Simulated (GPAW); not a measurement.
Runs of GPAW 26.7.0 on Ge. The structure is orthorhombic, space group Cmcm (No. 63). The conventional cell has a = 2.976 Å, b = 5.189 Å, c = 4.728 Å, α = 90.00°, β = 90.00°, γ = 90.00°. Around Ge (site symmetry m2m) lie 12 Ge at 2.92 to 2.99 Å. This isn't the form of Ge at room conditions, which is diamond.

```csv
level,gap on the mesh (eV),pressure (GPa),relaxed volume (Å³/atom),largest force (eV/Å)
PBEsol+D3,none,-0.2,(a),0.01
PBEsol+D3(BJ)+ATM,none,0.0,17.61,0.02
PBEsol+D3(BJ),none,0.0,(b),0.02
PBEsol+D4,none,-0.1,17.82,0.01
PBEsol,none,0.0,18.24,0.01
```

Alike in all rows: task relaxation of cell and atoms; potentials or basis PAW data sets generated in the run's folder for this functional, pw; no spin polarisation; cell relaxed; k mesh 10 × 10 × 6; cutoff (eV) 600; smearing fermi-dirac 0.05 eV.

Question: Estimate the missing entries.

Answer: (a) 17.92; (b) 17.53.

Caveats: the real-space grid changes only in steps as the cell moves; pairwise dispersion overbinds metals, which lowers pressure and volume (some runs).

A k mesh can miss the band edges, and the runs leave out spin-orbit coupling on Ge.

A gap of «none» marks a metal or a gap under the smearing width.

Time and hardware: 5 timed runs behind this (inputs of 2 atoms) needed 4.9 to 5.6 min of wall time each (median 5.3 min), on one thread of Arm Neoverse V1. Among them: PBEsol cell relaxation, 4.9 min; PBEsol+D4 cell relaxation, 5.6 min. The times give a sense of scale, and aren't a controlled comparison. The hosts were shared with other jobs.
